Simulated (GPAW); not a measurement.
Input of a GPAW 26.7.0 run:

run.py

```python
from ase.filters import FrechetCellFilter
from ase.io import read, write
from ase.optimize import BFGS
from ase.units import GPa
from gpaw import GPAW, PW, setup_paths

setup_paths.insert(0, '.')

atoms = read('Te.xyz')

calc = GPAW(mode=PW(600),
            xc='PBEsol',
            kpts={'size': (9, 9, 9), 'gamma': True},
            occupations={'name': 'fermi-dirac', 'width': 0.05},
            nbands=9,
            convergence={'density': 1e-05, 'forces': 0.0001},
            maxiter=150,
            txt='gpaw.txt')
atoms.calc = calc
opt = BFGS(FrechetCellFilter(atoms, scalar_pressure=2 * GPa), trajectory='relax.traj', logfile='-')
done = opt.run(fmax=0.02, steps=60)
calc.write('gs.gpw')
write('result.traj', atoms)
print('Converged:', done)
print('Cell:', atoms.cell.cellpar().round(4))
print('Volume:', round(atoms.get_volume(), 4))
print(atoms.get_scaled_positions().round(5))
```

File Te.xyz:

```xyz
1
Lattice="2.3059043427 1.3313144930 1.6909537039 -2.3059043427 1.3313144930 1.6909537039 0.0000000000 -2.6626289860 1.6909537039" Properties=species:S:1:pos:R:3 pbc="T T T"
Te     0.0000000000      0.0000000000      2.5364305558
```

Potentials or basis: PAW data sets generated in the run's folder for this functional, pw.

Command:

```sh
$ gpaw-setup -f PBEsol Te
$ OMP_NUM_THREADS=1 python run.py
```

(1) Estimate the relaxed cell.

(2) Predict the relaxed volume.

(3) Predict the band gap on the k mesh.

Results:

(1) a = 3.110 Å, b = 3.110 Å, c = 3.110 Å, α = 95.42°, β = 95.42°, γ = 95.42°.

(2) 29.65 Å³/atom.

(3) none (metal or under the smearing width).

Caveat: the real-space grid changes only in steps as the cell moves.

Cost: the PBEsol cell relaxation behind this needed 57 s of wall time on one thread of Arm Neoverse V2. The host was shared with other jobs, which can slow a run.
